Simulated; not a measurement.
A plane-wave DFT run (scalar-relativistic PAW potentials unless the input names others): input and command.

```yaml
crystal:
  lattice:
    - [3.9972591552, 2.3078186492, 2.6207600052]
    - [-3.9972591552, 2.3078186492, 2.6207600052]
    - [0.0, -4.6156372985, 2.6207600052]
  atoms:
    - { symbol: Si, position: [0.7148240461, 0.2851759539, 0.5] }
    - { symbol: Si, position: [0.5, 0.7148240461, 0.2851759539] }
    - { symbol: Si, position: [0.2851759539, 0.5, 0.7148240461] }
    - { symbol: O, position: [0.2738264364, 0.6866509711, 0.5395225925] }
    - { symbol: O, position: [0.4648551849, 0.3045934741, 0.730551341] }
    - { symbol: O, position: [0.6558839334, 0.4956222226, 0.348493844] }
    - { symbol: O, position: [-0.0351448151, 0.3292334607, 0.7059113544] }
    - { symbol: O, position: [0.6312439468, -0.0043777774, 0.3731338306] }
    - { symbol: O, position: [0.298466423, 0.6620109845, 0.0395225925] }
kpoints:
  mp_grid: { grid: [6, 6, 6] }
hamiltonian:
  xc: pbesol
scf:
  occupations: { method: gaussian, width: 0.05 }
  mixing: { preconditioner: resta }
output:
  forces: true
  eigenvalues: true
  stress: true
accuracy: medium
```

```bash
dft run input.yaml --threads 2 --pin off --max-ram 5120MiB --backend cpu --events-out ev --progress --plain --runs-dir out
```

Abridged log:
```
Basis set: ecut = 420 eV, 2829 PW (Γ), exchange–correlation on 72×72×72 points (8 copies of the dense FFT grid, shifted against one another)
Bands: 33, of which v1, the nominal top of the filled ones, is band 24 counted from 1 (23 counted from 0)
Symmetry: 1 space group operations
k-points: 112 of 216 (time reversal used)
SCF iter   1: F=—  HF=-5236.010204 eV  |F-HF|=—  |Δ(HF+E_count)|=         —  Δρ=1.05e-2  dr2=1.18e-1  ethr=1.77e-3  ⟨swp⟩=7.2  Hψ=21083  notcnv=0  defer=158
SCF iter   2: F=—  HF=-5235.978419 eV  |F-HF|=—  |Δ(HF+E_count)|=   3.18e-2  Δρ=1.93e-3  dr2=3.84e-3  ethr=2.46e-4  ⟨swp⟩=2.4  Hψ=7129  notcnv=0  defer=410
SCF iter   3: F=—  HF=-5235.978536 eV  |F-HF|=—  |Δ(HF+E_count)|=   1.17e-4  Δρ=8.80e-4  dr2=1.04e-3  ethr=8.01e-6  ⟨swp⟩=2.2  Hψ=5407  notcnv=0  defer=298
automatic band count: iteration 3 solves 32 bands in place of 33: the levels show a gap, and the empty bands left out lie too high to hold charge; the band table lists the bands solved (type scf.n_extra_bands for more)
SCF iter   4: F=—  HF=-5235.978928 eV  |F-HF|=—  |Δ(HF+E_count)|=   3.92e-4  Δρ=3.81e-4  dr2=2.06e-4  ethr=2.17e-6  ⟨swp⟩=2.2  Hψ=5228  notcnv=0  defer=298
SCF iter   5: F=—  HF=-5235.978924 eV  |F-HF|=—  |Δ(HF+E_count)|=   4.50e-6  Δρ=8.04e-5  dr2=1.03e-5  ethr=4.30e-7  ⟨swp⟩=2.0  Hψ=5417  notcnv=0  defer=298
SCF iter   6: F=—  HF=-5235.978984 eV  |F-HF|=—  |Δ(HF+E_count)|=   6.08e-5  Δρ=2.38e-5  dr2=8.99e-7  ethr=2.15e-8  ⟨swp⟩=2.0  Hψ=4968  notcnv=0  defer=298
SCF iter   7: F=—  HF=-5235.978985 eV  |F-HF|=—  |Δ(HF+E_count)|=   1.07e-6  Δρ=1.54e-5  dr2=2.60e-7  ethr=2.08e-10  ⟨swp⟩=12.5  Hψ=19544  notcnv=0
SCF iter   8: F=-5235.978985 eV  HF=-5235.978985 eV  |F-HF|=2.65e-8  |Δ(HF+E_count)|=   2.28e-8  Δρ=4.08e-6  dr2=2.18e-8  ethr=2.08e-10  ⟨swp⟩=5.5  Hψ=14094  notcnv=0
SCF 1 converged in 8 iterations: F = -5235.978985 eV  dr2 = 2.18e-8
SCF converged after 8 iterations
Free energy (F): -5235.978985 eV
Harris-Foulkes:  -5235.978985 eV  (|F-HF|=2.65e-8)
Internal energy: -5235.978985 eV  (E = F + TS)
E sigma→0 (E₀):  -5235.978985 eV
Fermi energy:    3.000795 eV
--- Forces (eV/Å), atoms counted from 1 ---
  atom   1  Si     0.68452247    -6.94362368     1.37698353
  atom   2  Si    -2.79095255    -4.23500295    -1.15089065
  atom   3  Si    -2.04895534   -10.29941154    -0.18290321
  atom   4  O     -2.72028054     9.22831301     0.06244209
  atom   5  O      5.71228773     2.52345804    -0.02838120
  atom   6  O     -0.79118887     3.67907835    -0.02630331
  atom   7  O      1.20564517     1.97062531     1.77219712
  atom   8  O      0.32695477     1.61230098     0.82915847
  atom   9  O      0.42195981     2.46411587    -2.65229770
--- Stress (GPa, compression-positive) ---
       17.146556     -17.132500      -0.315457
      -17.132501       4.520484       0.159274
       -0.315454       0.159272       4.812974
  P = ⅓ Tr σ = 8.8267 GPa (88.267 kbar)
```

Apart from outputs and empty bands, the input differs from a reference run on usual settings in accuracy: not typed → "medium"; scf.mixing.preconditioner: not typed → "resta"; basis.ecutwfc: 420 → not typed. The reference, at the same geometry (not necessarily relaxed), gave pressure 8.83 GPa, largest force 10.503 eV/Å, gap on the mesh 4.83 eV. This run converged in 8 SCF iterations (reference: 8) with an energy at zero smearing within 0.01 meV/atom of the reference's, pressure 8.83 GPa, largest force 10.503 eV/Å, gap on the mesh 4.83 eV.

It took 19 s on 2 threads of Intel(R) Xeon(R) CPU @ 2.60GHz (Ice Lake) (shared host), peak memory 0.65 GiB.